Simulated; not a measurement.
CaGe: frozen-core PAW against all-electron methods

```yaml
crystal:
  lattice:
    - [2.27940, -5.38724, 0.00000]
    - [2.27940, 5.38724, 0.00000]
    - [0.00000, 0.00000, 4.02399]
  atoms:
    - { symbol: Ca, position: [0.63613, 0.36387, 0.25000] }
    - { symbol: Ca, position: [0.36387, 0.63613, 0.75000] }
    - { symbol: Ge, position: [0.92457, 0.07543, 0.25000] }
    - { symbol: Ge, position: [0.07543, 0.92457, 0.75000] }
```

Atoms are numbered in the order listed.

The cell is the one relaxed in the Materials Project (mp-2360), not relaxed further here; entries there can be hypothetical.

All numbers are computed: DFT, r2SCAN, PAW with the program's default frozen-core files, scalar-relativistic; DFT, r2SCAN, all-electron LAPW, scalar-relativistic.

For PAW: a Γ-centred 9×9×9 k mesh, Fermi–Dirac smearing of 0.05 eV, cutoff 500 eV, no spin polarisation; the PAW files were made with PBE, and the program remakes their frozen cores for this functional. LAPW targets a basis error of 1 meV/atom. The runs share mesh, smearing and spin set-up. Plane-wave (PAW) pressures include the program's estimate of the Pulay term.

Stress and pressure are positive in compression.

Levels count from the Fermi level.

PAW results:

```json
{"quantity": "pressure (GPa)", "PAW": "-0.16"}
{"quantity": "stress xx (GPa)", "PAW": "-0.15"}
{"quantity": "stress yy (GPa)", "PAW": "-0.06"}
{"quantity": "stress zz (GPa)", "PAW": "-0.29"}
{"quantity": "force on Ge3, y (eV/Å)", "PAW": "0.012"}
{"quantity": "highest filled level at Γ (eV)", "PAW": "-0.070"}
{"quantity": "lowest empty level at Γ (eV)", "PAW": "0.678"}
{"quantity": "highest filled level at C0 (eV)", "PAW": "-1.486"}
{"quantity": "lowest empty level at C0 (eV)", "PAW": "0.828"}
{"quantity": "highest filled level at T (eV)", "PAW": "-1.223"}
{"quantity": "lowest empty level at T (eV)", "PAW": "1.215"}
```

(1) What does LAPW (all electrons) give for the same quantities?

## Answers

(1) 
```
                       quantity    LAPW
                 pressure (GPa)   -0.17
                stress xx (GPa)   -0.14
                stress yy (GPa)   -0.07
                stress zz (GPa)   -0.29
         force on Ge3, y (eV/Å)   0.010
 highest filled level at Γ (eV)  -0.069
   lowest empty level at Γ (eV)   0.677
highest filled level at C0 (eV)  -1.486
  lowest empty level at C0 (eV)   0.832
 highest filled level at T (eV)  -1.223
   lowest empty level at T (eV)   1.214
```

Of two timed runs behind this (inputs of 4 atoms), the shorter took 2 min of wall time and the longer 4 min, on one thread (processor not recorded). Launch command: `dft run input.yaml --threads 1 --pin off --max-ram 4096MiB --backend cpu --events-out ev --progress --plain --runs-dir out`. The program was a development build.
